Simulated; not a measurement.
## VRu: strain energy, fitted

VRu, Pm-3m, a = 3.005 Å. The structure is a COD entry; whether it is the stable form wasn't checked. The program: PBE, PAW, 420 eV, Γ-centred 14×14×14 mesh on 2 atoms, Gaussian smearing 0.10 eV; no spin polarisation. Series: equal strain along all axes, cell held, atoms fixed by symmetry; x is the strain in per cent. y is the free energy over the unstrained cell, V0 = 13.564 Å³/atom.

```
x (%) y (meV/atom)
 -3.0             ?
 -2.0         40.77
 -1.0          9.80
  0.0          0.00
  1.0          9.29
  2.0         35.74
  3.0         77.60
```

Problem. Fit y = c2 x² + c3 x³ to the other rows, turn c2 into a modulus, and predict the missing energy.

Solution. Least squares on the rows shown. y = 9.5626 x² − 0.31347 x³. In eV per unit strain² c2 is 95.63; the stiffness is B for this strain (E = 9/2 B V0 ε², shape held): 2 × 95.63 × 160.2 / (9 × 13.564) = 251 GPa. At x = -3.0 the fit asked for gives 94.53 meV/atom. The run gave 95.18 meV/atom, so the fit is 0.65 meV/atom too low, 0.68 % of the span of the series, against an rms of 0.04 meV/atom on the fitted rows. The row lies outside the fitted range. With a term in x⁴ added, a fit to the same known rows predicts 94.55 meV/atom, no real gain.

Cost: 7 of the runs behind this (PBE single point; inputs of 2 atoms) needed 1.5 to 3.2 s of wall time each (median 1.7 s), on one thread (processor not recorded). The program was a development build.
